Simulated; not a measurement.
## ¹⁸⁷Re NMR of the central transition in BaReH₉

Cell: a computed structure from the Materials Project (it need not be an observed phase), atoms as given.

```cif
data_BaReH9
_symmetry_space_group_name_H-M 'P3'
_symmetry_Int_Tables_number 143
_cell_length_a 7.1699
_cell_length_b 7.1699
_cell_length_c 7.4832
_cell_angle_alpha 90.000
_cell_angle_beta 90.000
_cell_angle_gamma 120.000
loop_
_atom_site_label
_atom_site_type_symbol
_atom_site_symmetry_multiplicity
_atom_site_Wyckoff_symbol
_atom_site_fract_x
_atom_site_fract_y
_atom_site_fract_z
Ba1 Ba 1 a 0.0000 0.0000 0.5074
Ba2 Ba 1 c 0.6667 0.3333 0.1794
Ba3 Ba 1 b 0.3333 0.6667 0.8075
Re4 Re 1 a 0.0000 0.0000 0.0162
Re5 Re 1 c 0.6667 0.3333 0.6877
Re6 Re 1 b 0.3333 0.6667 0.2931
H7 H 3 d 0.7700 0.7634 0.0117
H10 H 3 d 0.9750 0.8197 0.1797
H13 H 3 d 0.0244 0.8418 0.8553
H16 H 3 d 0.4171 0.1153 0.6892
H19 H 3 d 0.5758 0.6845 0.2918
H22 H 3 d 0.6345 0.1492 0.8487
H25 H 3 d 0.3645 0.5157 0.1306
H28 H 3 d 0.6527 0.1564 0.5275
H31 H 3 d 0.3326 0.4938 0.4527
```

One atom of each set is listed.

Computed with an electronic-structure code: DFT, PBE, plane waves and PAW, scalar-relativistic, 420 eV cutoff, Γ-centred 5×5×4 k-points, Fermi–Dirac smearing 0.02 eV.

¹⁸⁷Re has I = 5/2 and Q = 2070 mb (Pyykkö 2018); at 23.5 T its Larmor frequency is ν₀ = 230.7 MHz (from the bare nuclear moment; shielding lowers the observed one by a per cent or two). Only the quadrupole interaction is simulated: positions count from each site's isotropic chemical shift, and shift anisotropy, dipolar and J coupling are left out.

Problem. What does the ¹⁸⁷Re spectrum (static powder) show for each site?

Solution. 

```tsv
site	first shell	C_Q (MHz)	η	P_Q (MHz)	δ_QIS (ppm)	breadth (kHz)
Re4	9 H at 1.67–1.72 Å	99.2	0.00	99.2	-1110	1334
Re5	9 H at 1.69–1.72 Å	-185	0.00	185	-3879	4661
Re6	9 H at 1.68–1.72 Å	12.1	0.00	12.1	-16.4	19.7
```

δ_QIS = −(ν_Q²/30ν₀²)[I(I+1) − 3/4](1 + η²/3) × 10⁶ ppm with ν_Q = 3|C_Q|/[2I(2I−1)]; it falls as 1/B₀² in ppm, and the breadth as 1/B₀ in kHz.

An axis of threefold or higher order runs through Re4, Re5 and Re6, so V_zz lies along it and η is zero.

Spin–orbit coupling is left out, which by the program's warning shifts gradients at and beside heavy atoms such as Re by some per cent, and by up to a factor of two.

Cost: the run behind this (33 atoms in its input) needed 1.7 min of wall time on one thread of Arm Neoverse V1. Command: `dft run input.yaml --threads 1 --pin off --max-ram 2560MiB --backend cpu --events-out ev --progress --plain --runs-dir out`. The host was shared with other jobs. The program was a development build.
